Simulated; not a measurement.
# Ni: predicting SCF behaviour

Ni is taken as an experimental structure (space group Fm-3m), 1 atom in the cell. Source: COD entry 9012965; the sample's temperature and pressure aren't taken into account, and it need not be the stable phase.

```
CELL_PARAMETERS angstrom
0.00000 1.75850 1.75850
1.75850 0.00000 1.75850
1.75850 1.75850 0.00000
ATOMIC_POSITIONS crystal
Ni 0.00000 0.00000 0.00000
```

Numbers behind element symbols give the atom's place in this list.

All numbers below come from an electronic-structure code, DFT, PBE, PAW, plane waves, scalar-relativistic.

```yaml
Plane-wave_cutoff: 420 eV
k-point_mesh: 12×12×12 (Γ-centred)
Occupations: Gaussian smearing, 0.1 eV
Valence_electrons: 18
Spin: collinear, starting moments Ni1 2.00 μB
```

Moments by site are taken inside atomic spheres; the rest lies between them.

The starting density is a sum of atomic densities. β is the mixing step of the charge; the magnetisation has a step of its own, which the program sets unless it is named.

With one magnetic atom in the cell its copies can only be parallel; orders in a larger cell may lie lower. Only one magnetic start was run, with no search, so the state need not be the lowest.

Default run: converged in 9 iterations, spin-polarised, site moments Ni1 0.73 μB, total 0.69 μB per cell, no gap on the k-mesh. The search for lower states is off, and runs that name a mixer don't switch to direct minimisation.

Task: Outcome with linear mixing, β 1.0, Kerker (limit 60 iterations)?

Result: Not converged after 60 iterations. The run falls into a cycle of 2 steps and the residual stays around 5e+02 eV: the energy estimate swings by 48 eV, as each step overshoots and the next one undoes it.

Task: What happens with Fermi–Dirac width 0.0005 eV, no switch to direct minimisation (limit 60 iterations)?

Result: Converged in 13 iterations: free energy shifted by +3.6 meV/atom, zero-width estimate shifted by -0.4 meV/atom, pressure 0.6 GPa against 0.7.

Task: What happens with Broyden, β 0.3, history 2, no preconditioner (limit 60 iterations)?

Result: Converged in 14 iterations: the same free energy.

Task: Rank these settings by the iterations they needed, fewest first.
A. Broyden, β 0.9, history 4, no preconditioner
B. default SCF settings
C. Broyden, β 0.4, magnetisation mixing 1.6
D. Anderson, β 0.5, backtracking line search
E. Broyden, β 0.3, history 2, no preconditioner

Result: B (9), C (12), D (13), E (14), A (18).

Timing: 7 timed runs behind this (1 unconverged or failed) lasted 1.5 to 12 s of wall time each (median 1.7 s), on 2 threads of Arm Neoverse V1. Launch command: `dft run input.yaml --threads 2 --pin off --max-ram 5120MiB --backend cpu --events-out ev --progress --plain --runs-dir out`. The hosts were shared with other jobs. The program was a development build.
